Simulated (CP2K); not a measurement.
# HgS (F-43m) in CP2K: reference runs

How does HgS come out in PBE? The cell is run as given and disturbed.

Everything below comes from runs of CP2K 2026.2. Logs are shortened: lines on timing, memory, paths and dates and some standing lists are left out, and cuts for length are marked.

## Step 1: The structure

The structure is cubic, space group F-43m (No. 216). The conventional cell has a = 5.852 Å, b = 5.852 Å, c = 5.852 Å, α = 90.00°, β = 90.00°, γ = 90.00°. Around Hg (site symmetry -43m) lie 4 S at 2.53 Å. S (site symmetry -43m) is surrounded by 4 Hg at 2.53 Å.

Measurements of this composition are mostly on another form, of space group No. 152.

## Step 2: Single point, PBE

The input, hgs_scf.inp:

```
&GLOBAL
  PROJECT hgs_scf
  RUN_TYPE ENERGY_FORCE
  PRINT_LEVEL LOW
&END GLOBAL
&FORCE_EVAL
  METHOD QS
  STRESS_TENSOR ANALYTICAL
  &DFT
    BASIS_SET_FILE_NAME BASIS_MOLOPT_UZH
    POTENTIAL_FILE_NAME POTENTIAL_UZH
    &MGRID
      CUTOFF 450
      REL_CUTOFF 60
      NGRIDS 5
    &END MGRID
    &QS
      METHOD GPW
      EPS_DEFAULT 1.0E-10
    &END QS
    &KPOINTS
      SCHEME MONKHORST-PACK 8 8 8
      GAMMA_CENTERED T
      SYMMETRY T
      SYMMETRY_BACKEND SPGLIB
    &END KPOINTS
    &SCF
      SCF_GUESS ATOMIC
      EPS_SCF 1.0E-6
      MAX_SCF 100
      ADDED_MOS 10
      CHOLESKY OFF
      EPS_EIGVAL 1.0E-7
      &DIAGONALIZATION ON
        ALGORITHM STANDARD
      &END DIAGONALIZATION
      &MIXING ON
        METHOD BROYDEN_MIXING
        ALPHA 0.4
        BETA 1.5
        NBUFFER 8
      &END MIXING
      &SMEAR ON
        METHOD FERMI_DIRAC
        ELECTRONIC_TEMPERATURE [K] 580.226
      &END SMEAR
    &END SCF
    &XC
      &XC_FUNCTIONAL PBE
      &END XC_FUNCTIONAL
    &END XC
    &PRINT
      &KPOINTS ON
      &END KPOINTS
      &MULLIKEN ON
      &END MULLIKEN
      &MO ON
        ENERGIES T
        OCCUPATION_NUMBERS T
        &EACH
          QS_SCF 0
        &END EACH
        ADD_LAST NUMERIC
      &END MO
      &LOWDIN ON
      &END LOWDIN
      &HIRSHFELD ON
        SHAPE_FUNCTION DENSITY
      &END HIRSHFELD
      &E_DENSITY_CUBE ON
        STRIDE 1
      &END E_DENSITY_CUBE
      &V_HARTREE_CUBE ON
        STRIDE 1
      &END V_HARTREE_CUBE
      &ELF_CUBE ON
        STRIDE 1
      &END ELF_CUBE
    &END PRINT
  &END DFT
  &SUBSYS
    &CELL
      A 4.1377767515 0.0000000000 0.0000000000
      B 2.0688883757 3.5834197820 0.0000000000
      C 2.0688883757 1.1944732607 3.3784805702
      PERIODIC XYZ
    &END CELL
    &COORD
      SCALED
      Hg  0.0000000000 0.0000000000 0.0000000000
      S   0.7500000000 0.7500000000 0.7500000000
    &END COORD
    &KIND Hg
      BASIS_SET TZVP-MOLOPT-PBE-GTH-q12
      POTENTIAL GTH-PBE-q12
    &END KIND
    &KIND S
      BASIS_SET TZVP-MOLOPT-PBE-GTH-q6
      POTENTIAL GTH-PBE-q6
    &END KIND
    &PRINT
      &ATOMIC_COORDINATES ON
      &END ATOMIC_COORDINATES
      &CELL ON
      &END CELL
    &END PRINT
  &END SUBSYS
  &PRINT
    &FORCES ON
    &END FORCES
    &STRESS_TENSOR ON
    &END STRESS_TENSOR
  &END PRINT
&END FORCE_EVAL
```

Potentials or basis: POTENTIAL_UZH Hg GTH-PBE-q12, S GTH-PBE-q6; TZVP-MOLOPT-PBE-GTH basis.

On the command line:

```console
> OMP_NUM_THREADS=1 cp2k.psmp -i hgs_scf.inp -o hgs_scf.out
```

hgs_scf.out:

```text

 CP2K| version string:                                       CP2K version 2026.2
 CP2K| Input file name                                               hgs_scf.inp

 GLOBAL| Force Environment number                                              1
 GLOBAL| Basis set file name                                    BASIS_MOLOPT_UZH
 GLOBAL| Potential file name                                       POTENTIAL_UZH
 GLOBAL| MM Potential file name                                     MM_POTENTIAL
 GLOBAL| Coordinate file name                                      __STD_INPUT__
 GLOBAL| Method name                                                        CP2K
 GLOBAL| Project name                                                    hgs_scf
 GLOBAL| Run type                                                   ENERGY_FORCE
 GLOBAL| FFT library                                                       FFTW3
[... 6 lines left out ...]
 GLOBAL| Total number of message passing processes                             1
 GLOBAL| Number of threads for this process                                    1
 GLOBAL| CPU model name                                 Intel(R) Xeon(R) 6975P-C

 CELL| Volume [angstrom^3]:                                            50.094053
 CELL| Vector a [angstrom]:       4.138     0.000     0.000   |a| =     4.137777
 CELL| Vector b [angstrom]:       2.069     3.583     0.000   |b| =     4.137777
 CELL| Vector c [angstrom]:       2.069     1.194     3.378   |c| =     4.137777
 CELL| Angle (b,c), alpha [degree]:                                    60.000000
 CELL| Angle (a,c), beta  [degree]:                                    60.000000
 CELL| Angle (a,b), gamma [degree]:                                    60.000000
 CELL| Numerically orthorhombic:                                              NO
 CELL| Periodicity                                                           XYZ

 CELL_REF| Volume [angstrom^3]:                                        50.094053
 CELL_REF| Vector a [angstrom     4.138     0.000     0.000   |a| =     4.137777
 CELL_REF| Vector b [angstrom     2.069     3.583     0.000   |b| =     4.137777
 CELL_REF| Vector c [angstrom     2.069     1.194     3.378   |c| =     4.137777
 CELL_REF| Angle (b,c), alpha [degree]:                                60.000000
 CELL_REF| Angle (a,c), beta  [degree]:                                60.000000
 CELL_REF| Angle (a,b), gamma [degree]:                                60.000000
 CELL_REF| Numerically orthorhombic:                                          NO
 CELL_REF| Periodicity                                                       XYZ
[... 10 lines left out ...]

  Total number of            - Atomic kinds:                                   2
                             - Atoms:                                          2
                             - Shell sets:                                     2
                             - Shells:                                        17
                             - Primitive Cartesian functions:                 10
                             - Cartesian basis functions:                     58
                             - Spherical basis functions:                     51

  Maximum angular momentum of- Orbital basis functions:                        3
                             - Local part of the GTH pseudopotential:          0
                             - Non-local part of the GTH pseudopotential:      4
[... 112 lines left out ...]
  Core Hamiltonian energy:                                     27.36835819820174
  Hartree energy:                                              24.96087708976735
  Exchange-correlation energy:                                 -8.22165189232188
  Electronic entropic energy:                                  -0.00002251431306
  Fermi energy:                                                 0.16444637345830

  Total energy:                                               -51.32866590778797
  Total energy (extrapolated to T->0):                        -51.32865465063144

 MO| EIGENVALUES AND OCCUPATION NUMBERS FOR K POINT 1
 MO|
 MO|  Index      Eigenvalue [a.u.]        Eigenvalue [eV]             Occupation
 MO|      1              -0.310188              -8.440654               2.000000
 MO|      2              -0.093181              -2.535577               2.000000
 MO|      3              -0.093181              -2.535577               2.000000
 MO|      4              -0.077394              -2.106000               2.000000
 MO|      5              -0.064333              -1.750598               2.000000
 MO|      6              -0.064333              -1.750598               2.000000
[... 341 lines left out ...]
 MO|     18               0.756096              20.574412               0.000000
 MO|     19               0.815548              22.192185               0.000000
 MO| Sum:                                                              18.000000
 MO| E(Fermi):            0.164446 a.u.          4.474813 eV

 [... the levels of further k-points ...]

 The electron density is written in Cube    file format to the file:

 hgs_scf-ELECTRON_DENSITY-1_0.cube

 !-----------------------------------------------------------------------------!
                     Mulliken Population Analysis

 #  Atom  Element  Kind  Atomic population                           Net charge
       1     Hg       1         11.372643                              0.627357
       2     S        2          6.627357                             -0.627357
 # Total charge                             18.000000                 -0.000000

 !-----------------------------------------------------------------------------!

 !-----------------------------------------------------------------------------!
                           Hirshfeld Charges

  #Atom  Element  Kind  Ref Charge     Population                    Net charge
      1       Hg     1      12.000         11.766                         0.234
      2       S      2       6.000          6.234                        -0.234

  Total Charge                                                           -0.000
 !-----------------------------------------------------------------------------!

 LOWDIN POPULATION ANALYSIS

 #  Atom  Element  Kind  Atomic population                           Net charge
       1     Hg       1         12.753755                             -0.753755
       2     S        2          5.246245                              0.753755
 # Total charge                             18.000000                 -0.000000

               ----- ELF is computed on the real space grid -----

 ELF is written in Cube    file format to the file:

 hgs_scf-ELF_S1-1_0.cube

 ENERGY| Total FORCE_EVAL ( QS ) energy [hartree]            -51.328663447173469

 FORCES| Atomic forces [hartree/bohr]
 FORCES|   Atom     x               y               z               |f|
 FORCES|      1 -4.71097101E-10  2.36747278E-08  5.25086351E-09   2.42546127E-08
 FORCES|      2  4.15331127E-10 -2.37069593E-08 -5.27359275E-09   2.42899815E-08
 FORCES| Sum    -5.57659741E-11 -3.22315049E-11 -2.27292390E-11
 FORCES| Total atomic force                                       6.83032363E-11

 STRESS| Analytical stress tensor [bar]
 STRESS|                        x                   y                   z
 STRESS|      x        5.07115056157E+04   8.42432308410E-03  -7.09901113342E-04
 STRESS|      y        8.42432308410E-03   5.07111625187E+04   4.39149832817E-02
 STRESS|      z       -7.09901113342E-04   4.39149832817E-02   5.07115775209E+04
 STRESS| 1/3 Trace                                             5.07114152184E+04
 STRESS| Determinant                                           1.30411890933E+14

 STRESS| Eigenvectors and eigenvalues of the analytical stress tensor [bar]
 STRESS|                        1                   2                   3
 STRESS| Eigenvalues   5.07111577172E+04   5.07115058207E+04   5.07115821174E+04
 STRESS|      x          -0.024288587222      0.999702483165      0.002238232238
 STRESS|      y           0.994275380528      0.023923583318      0.104135151780
 STRESS|      z          -0.104050623284     -0.004754714927      0.994560636905
```

It took 31 s on 1 thread of Intel Xeon 6975P-C (Granite Rapids), shared host; peak memory 0.34 GiB.

What came out:

```
Free energy            : -1396.7240 eV
Pressure               : 5.1 GPa
Band gap on the k mesh : none (metal or under the smearing width)
Mulliken charges       : Hg +0.63; S -0.63 e
Hirshfeld charges      : Hg +0.23; S -0.23 e
```

Levels at points of the mesh, in eV from the Fermi level:
```csv
k point,band 6,band 7,band 8,band 9,band 10,band 11,band 12,band 13
"(0.00, 0.00, 0.00)",-6.27,-0.50,-0.06,-0.06,-0.06,5.98,5.98,5.98
"(0.00, 0.00, 0.50)",-5.86,-5.60,-1.05,-1.05,1.55,6.75,6.75,6.90
"(0.00, 0.50, 0.50)",-5.84,-4.94,-2.41,-2.41,3.20,3.40,8.55,10.35
```

Caveat: Mulliken charges move with the basis; the basis of atomic orbitals isn't converged, which shifts pressures, moduli and gaps. The run has no spin-orbit coupling, so splittings on Hg are missing.

## Step 3: Single point, PBE (atoms moved at random, drawn with an rms of 0.05 Å)

Changes to hgs_scf.inp since step 2:

```diff
@@ -14,3 +14,3 @@
       REL_CUTOFF 60
-      NGRIDS 5
+      NGRIDS 4
     &END MGRID
@@ -44,3 +44,3 @@
         METHOD FERMI_DIRAC
-        ELECTRONIC_TEMPERATURE [K] 580.226
+        ELECTRONIC_TEMPERATURE 580.23
       &END SMEAR
@@ -48,3 +48,7 @@
     &XC
-      &XC_FUNCTIONAL PBE
+      &XC_FUNCTIONAL
+        &GGA_X_PBE
+        &END GGA_X_PBE
+        &GGA_C_PBE
+        &END GGA_C_PBE
       &END XC_FUNCTIONAL
@@ -89,4 +93,4 @@
       SCALED
-      Hg  0.0000000000 0.0000000000 0.0000000000
-      S   0.7500000000 0.7500000000 0.7500000000
+      Hg  0.0055540000 -0.0006570000 -0.0086660000
+      S   0.7450420000 0.7464670000 0.7603570000
     &END COORD
```

Potentials or basis: POTENTIAL_UZH Hg GTH-PBE-q12, S GTH-PBE-q6; TZVP-MOLOPT-PBE-GTH basis.

On the command line:

```console
> OMP_NUM_THREADS=1 cp2k.psmp -i hgs_scf.inp -o hgs_scf.out
```

hgs_scf.out:

```text

 CP2K| version string:                                       CP2K version 2026.2
 CP2K| Input file name                                               hgs_scf.inp

 GLOBAL| Force Environment number                                              1
 GLOBAL| Basis set file name                                    BASIS_MOLOPT_UZH
 GLOBAL| Potential file name                                       POTENTIAL_UZH
 GLOBAL| MM Potential file name                                     MM_POTENTIAL
 GLOBAL| Coordinate file name                                      __STD_INPUT__
 GLOBAL| Method name                                                        CP2K
 GLOBAL| Project name                                                    hgs_scf
 GLOBAL| Run type                                                   ENERGY_FORCE
 GLOBAL| FFT library                                                       FFTW3
[... 6 lines left out ...]
 GLOBAL| Total number of message passing processes                             1
 GLOBAL| Number of threads for this process                                    1
 GLOBAL| CPU model name                                 Intel(R) Xeon(R) 6975P-C

[... 559 lines left out ...]
       2     S        2          5.246523                              0.753477
 # Total charge                             18.000000                  0.000000

               ----- ELF is computed on the real space grid -----

 ELF is written in Cube    file format to the file:

 hgs_scf-ELF_S1-1_0.cube

 ENERGY| Total FORCE_EVAL ( QS ) energy [hartree]            -51.328377121158084

 FORCES| Atomic forces [hartree/bohr]
 FORCES|   Atom     x               y               z               |f|
 FORCES|      1 -9.40172111E-04  1.09042572E-03  4.07972496E-03   4.32632727E-03
 FORCES|      2  9.40167520E-04 -1.09060159E-03 -4.07992705E-03   4.32656117E-03
 FORCES| Sum    -4.59101886E-09 -1.75870646E-07 -2.02087317E-07
 FORCES| Total atomic force                                       2.67938137E-07

 STRESS| Analytical stress tensor [bar]
 STRESS|                        x                   y                   z
 STRESS|      x        6.14396171007E+04  -2.16838621413E+03  -1.33026167201E+03
 STRESS|      y       -2.16838621413E+03   5.62564638512E+04   1.53747367270E+03
 STRESS|      z       -1.33026167201E+03   1.53747367270E+03   3.73818777891E+04
 STRESS| 1/3 Trace                                             5.16926529137E+04
 STRESS| Determinant                                           1.28794130419E+14

 STRESS| Eigenvectors and eigenvalues of the analytical stress tensor [bar]
 STRESS|                        1                   2                   3
 STRESS| Eigenvalues   3.72021857903E+04   5.55217373282E+04   6.23540356224E+04
 STRESS|      x           0.047965184548      0.354073670465      0.933986711337
 STRESS|      y          -0.074910845333      0.933704747447     -0.350119707880
 STRESS|      z           0.996035996499      0.053172177674     -0.071309278490
```

It took 42 s on 1 thread of Intel Xeon 6975P-C (Granite Rapids), shared host; peak memory 0.41 GiB.

What came out:

| Item | Value |
| --- | --- |
| Free energy | -1396.7162 eV |
| Pressure | 5.2 GPa |
| Largest force | 0.222 eV/Å |
| Band gap on the k mesh | none (metal or under the smearing width) |
| Mulliken charges | Hg +0.63; S -0.63 e |
| Hirshfeld charges | Hg +0.23; S -0.23 e |

Forces in eV/Å, atoms in the order of the input:
```
Hg  -0.048  0.056  0.210
S    0.048 -0.056 -0.210
```

Stress tensor (GPa, compression positive):
```
 6.14 -0.22 -0.13
-0.22  5.63  0.15
-0.13  0.15  3.74
```

Levels at points of the mesh, in eV from the Fermi level:
```csv
k point,band 7,band 8,band 9,band 10,band 11,band 12
"(0.00, 0.00, 0.00)",-0.51,-0.07,-0.05,-0.05,5.98,5.98
"(0.00, 0.00, 0.50)",-5.42,-0.98,-0.93,1.41,6.63,6.73
"(0.00, 0.50, 0.00)",-5.62,-1.16,-0.97,1.58,6.56,6.90
"(0.00, 0.50, 0.50)",-4.93,-2.43,-2.40,3.15,3.44,8.55
"(0.50, 0.00, 0.00)",-5.67,-1.18,-1.02,1.63,6.62,6.94
"(0.50, 0.00, 0.50)",-4.93,-2.41,-2.41,3.19,3.40,8.55
"(0.50, 0.50, 0.00)",-4.93,-2.42,-2.40,3.17,3.42,8.55
"(0.50, 0.50, 0.50)",-5.64,-1.17,-0.98,1.59,6.58,6.91
```

Caveat: Mulliken charges move with the basis; the basis of atomic orbitals isn't converged, which shifts pressures, moduli and gaps. Spin-orbit coupling is left out, which matters for the levels of Hg.
